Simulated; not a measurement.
The system is NiO2.

```
CELL_PARAMETERS angstrom
2.79878 0.00000 0.00000
-1.39939 2.42382 0.00000
0.00000 0.00000 4.61827
ATOMIC_POSITIONS crystal
Ni 0.00000 0.00000 0.50000
O 0.33333 0.66667 0.29396
O 0.66667 0.33333 0.70604
```

The cell comes from a database or a generator and needn't be the stable form of this composition.

Base run:

- Program: an electronic-structure code
- Functional: PBE
- Potentials or basis: built-in PAW
- Cutoff: 420 eV (not typed: the program's choice for these potentials)
- k mesh: 9 × 9 × 5
- Occupations: fermi-dirac, width 0.05 eV
- Spin: collinear spin, ferromagnetic start
- Starting moments: [1.0, 0.0, 0.0] μB
- Fixed moment: 1 μB

Its results: pressure 8.3 GPa; site moments Ni +0.58; O +0.18 μB; largest force 0.196 eV/Å.

After a change of settings the same cell gave: pressure 7.0 GPa; site moments Ni +0.47; O +0.14 μB; largest force 0.130 eV/Å. Which change was it?
A. fixed moment from 1 μB to 0.2 μB; moments at the start from [1.0, 0.0, 0.0] to [0.2, 0.0, 0.0]
B. fixed moment from 1 μB to 1.5 μB; moments at the start from [1.0, 0.0, 0.0] to [1.5, 0.0, 0.0]
C. fixed moment from 1 μB to 0.5 μB; moments at the start from [1.0, 0.0, 0.0] to [0.5, 0.0, 0.0]
D. fixed moment from 1 μB to 0.8 μB; moments at the start from [1.0, 0.0, 0.0] to [0.8, 0.0, 0.0]

D.

Caveats: the total moment is fixed, so each spin has its own Fermi level; a cell with one magnetic atom can't hold antiferromagnetic order, which such compounds often take; the thresholds are loose for stress.

Time and hardware: 7 timed runs behind this (PBE single point; inputs of 3 atoms) needed 1.3 to 2.5 s of wall time each (median 2.2 s), on 2 threads of Intel Xeon 6975P-C (Granite Rapids). Launch command: `dft run input.yaml --threads 2 --pin off --max-ram 5632MiB --backend cpu --events-out ev --progress --plain --runs-dir out`. The hosts were shared, and the program was a development build.
